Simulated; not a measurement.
LaAs₂

The computed numbers are results of PBE, scalar-relativistic (no spin polarisation) in a plane-wave PAW code at 420 eV, Γ-centred 6×4×4 mesh, 0.05 eV Gaussian smearing. The datasets are the program's generated set soft_2.

```cif
data_structure
_symmetry_space_group_name_H-M 'P2_1/c'
_symmetry_Int_Tables_number 14
_cell_length_a 4.2492
_cell_length_b 6.9729
_cell_length_c 10.7725
_cell_angle_alpha 90.000
_cell_angle_beta 106.942
_cell_angle_gamma 90.000
_cell_volume 305.32
loop_
_atom_site_label
_atom_site_type_symbol
_atom_site_symmetry_multiplicity
_atom_site_Wyckoff_symbol
_atom_site_fract_x
_atom_site_fract_y
_atom_site_fract_z
_atom_site_occupancy
As1 As 4 e 0.46468 0.35018 0.17228 1
As2 As 4 e 0.27867 0.62290 0.44977 1
La1 La 4 e 0.90960 0.68333 0.13813 1
```

The chain of runs began from a structure of the Materials Project database, expanded in volume; all values here are this work's own. Such entries can be computed or ordered models and not known phases.

The cell above was scaled in volume, and shape and atoms were relaxed at each volume within its symmetry. Energies are counted from the cell above.

Cell and atoms are those of this level's equilibrium.

```
V (Å³/atom)  ΔE (meV/atom)  P from the stress (GPa)
     24.044          15.80                     3.79
     24.426           8.14                     2.66
     24.935           1.95                     1.26
     25.444           0.00                     0.00
     25.953           1.88                    -1.16
     26.461           7.21                    -2.18
     27.225          20.88                    -3.53
     27.988          40.38                    -4.64
```

**Question.** Do the energies and the pressures agree? Compare −ΔE/ΔV between neighbouring points (1 meV/Å³ = 0.1602 GPa) with the mean of their pressures.

**Answer.** 
```
interval (Å³/atom)  −ΔE/ΔV (GPa)  mean P (GPa)
    24.04 to 24.43           3.2           3.2
    24.43 to 24.93           1.9           2.0
    24.93 to 25.44           0.6           0.6
    25.44 to 25.95          -0.6          -0.6
    25.95 to 26.46          -1.7          -1.7
    26.46 to 27.22          -2.9          -2.9
    27.22 to 27.99          -4.1          -4.1
```
They differ by 0.02 GPa at most.

**Question.** What do the two routes give for V0, B0 and B0′?

**Answer.** A third-order Birch–Murnaghan fit of the energies: V0 = 25.44 Å³/atom, B0 = 60 GPa, B0′ = 4.4. A polynomial of P in ln V, with B = −dP/d ln V at P = 0: V0 = 25.44 Å³/atom, B0 = 60 GPa, B0′ = 4.0. B0′ isn't converged to its last digit.

B0·V0 = 60.0 GPa × 25.44 Å³ = 9.53 eV/atom sets the scale: near the minimum ΔE ≈ ½ B0 V0 x², with x = V/V0 − 1, and a pressure of 0.6 GPa squeezes the volume by about 1 %. At the ends of the curve: x = −5.5 % predicts 14.3 meV/atom and the run gives 15.8; x = +10.0 % predicts 47.9 meV/atom and the run gives 40.4. The lopsidedness is anharmonic: atoms resist being pushed together more than being pulled apart.

Scalar-relativistic only: spin–orbit splittings of the heavy atoms' levels are missing.

Wall times with 12 atoms in the input, where recorded: PBE fixed-volume relaxation (7 runs), 84 s to 1.8 min each; PBE single point, 2.1 min. They ran on 4 threads of Arm Neoverse V2. Launch command: `dft run input.yaml --threads 4 --pin off --max-ram 8192MiB --backend cpu --events-out ev --progress --plain --runs-dir out`. This isn't a like-for-like benchmark. The hosts were shared, and the program was a development build.
